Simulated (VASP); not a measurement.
NbH2:

```
Nb H
1.0
     0.00000    2.28150    2.28150
     2.28150    0.00000    2.28150
     2.28150    2.28150    0.00000
Nb H
1 2
Direct
  0.00000 0.00000 0.00000
  0.75000 0.75000 0.75000
  0.25000 0.25000 0.25000
```

* Program: VASP 6.6.1
* Task: single point
* Functional: PBE
* Potentials or basis: VASP PAW PBE potentials, release 64 (Nb_sv, H)
* Cutoff: 900 eV
* k mesh: 15 × 15 × 15
* Occupations: methfessel-paxton, width 0.1 eV
* Spin: no spin polarisation

On this cell: pressure -0.7 GPa; largest force zero by symmetry; band gap on the k mesh none (metal or under the smearing width).

The same run follows on a disturbed copy (grid = ENCUT=900 k=15x15x15 ISMEAR=1 SIGMA=0.1 PREC=Accurate EDIFF=1e-08 LREAL=False ADDGRID=False LASPH=True; atoms moved at random, drawn with an rms of 0.1 Å):

```
Nb H
1.0
     0.00000    2.28150    2.28150
     2.28150    0.00000    2.28150
     2.28150    2.28150    0.00000
Nb H
1 2
Direct
  0.00246 0.99620 0.02094
  0.76721 0.76179 0.70888
  0.24126 0.27019 0.23907
```

Question: What does the disturbed cell give?

Answer: The energy (extrapolated to zero smearing) moves by +32.7 meV/atom; pressure 0.9 GPa; largest force 1.353 eV/Å; band gap on the k mesh none (metal or under the smearing width).

Forces in eV/Å, atoms in the order of the input:
```
Nb  -0.640 -1.017  0.623
H    0.676  0.629 -0.556
H   -0.036  0.388 -0.066
```

Stress tensor (GPa, compression positive):
```
 0.94  2.29 -1.08
 2.29  0.40 -3.57
-1.08 -3.57  1.21
```

Timing: of two timed runs behind this (PBE single point; inputs of 3 atoms), the shorter took 50 s of wall time and the longer 13 min, on one MPI rank of Intel Xeon Platinum 8259CL (Skylake/Cascade Lake). Launch command: `mpirun -np 1 vasp_std > vasp.out`. The hosts were shared with other jobs.
